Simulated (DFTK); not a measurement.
CeSb in DFTK: convergence with cutoff

CeSb:

```
Ce Sb
1.0
     0.00000    3.19950    3.19950
     3.19950    0.00000    3.19950
     3.19950    3.19950    0.00000
Ce Sb
1 1
Direct
  0.00000 0.00000 0.00000
  0.50000 0.50000 0.50000
```

```yaml
Program: DFTK 0.8.2
Task: convergence study
Functional: LDA
Potentials_or_basis: dojo.nc.sr.lda.v0_4_1.stringent.upf (LDA) for Sb; PseudoDojo 0.4 nc-sr-04-3plus (PBE, 4f in the core) for Ce
Cutoff: 408 eV
k_mesh: 3 × 3 × 3
Occupations: fermi-dirac, width 0.15 eV
Spin: no spin polarisation
```

These are the settings of the first run; the series varies cutoff, with any setting tied to it.

Hardware: 1 thread of Intel(R) Xeon(R) Platinum 8488C (Sapphire Rapids), on a shared host.

Question: The values tried are 408.171 eV, 544.228 eV, 653.073 eV, 843.553 eV, 1006.82 eV, 1197.3 eV, 1442.2 eV, 1741.53 eV, loosest first. From which on does the energy stay within 1 meV/atom of the tightest run that finished?

Answer: From 1442.2 eV on.

```tsv
cutoff	energy less the tightest run, at zero smearing (meV/atom)	SCF cycles
408.171 eV	73246.00	10
544.228 eV	26174.32	10
653.073 eV	10888.74	9
843.553 eV	1811.79	11
1006.82 eV	269.43	12
1197.3 eV	14.16	12
1442.2 eV	0.52	10
1741.53 eV	0.00	10
```

The tightest run that finished is the yardstick and may itself not be fully converged.

Caveat, for the tightest run too: the k mesh is coarse (spacing up to 0.57 Å⁻¹), so the values aren't converged. The run has no spin-orbit coupling, so splittings on Ce, Sb are missing.

Timing: 8 timed runs behind this needed 4.1 to 37 s of wall time each (median 17 s), on one thread of Intel Xeon Platinum 8488C (Sapphire Rapids). Launch command: `julia --threads=1 run.jl`. The machines were shared with other jobs.
